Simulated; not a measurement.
Crystal: AlAs.

```
As Al
1.0
     0.00000    2.83040    2.83040
     2.83040    0.00000    2.83040
     2.83040    2.83040    0.00000
As Al
1 1
Direct
  0.75000 0.75000 0.75000
  0.00000 0.00000 0.00000
```

Base run:

* Program: an electronic-structure code
* Functional: PBEsol
* Potentials or basis: all-electron LAPW, non-relativistic
* Cutoff: 257 eV (chosen from the basis error)
* Basis error allowed: 0.001 eV/atom
* k mesh: 8 × 8 × 8
* Occupations: fermi-dirac, width 0.05 eV
* Spin: no spin polarisation

Its results: band gap on the k mesh 1.37 eV, indirect (least direct gap 2.38 eV); pressure 1.0 GPa.

**Question.** The run is repeated on the same cell with these changes: potentials or basis from all-electron LAPW, non-relativistic to all-electron LAPW, scalar-relativistic. What comes out?

**Answer.** Band gap on the k mesh 1.33 eV, indirect (least direct gap 1.96 eV); pressure 0.5 GPa.

Caveats: relativity is left out, which matters for the heavier elements (some runs).

Timing: two timed runs behind this (PBEsol band structure; inputs of 2 atoms) took 13 s of wall time each, on one thread of Arm Neoverse V1. The hosts were shared, so the times are rough. The program was a development build.
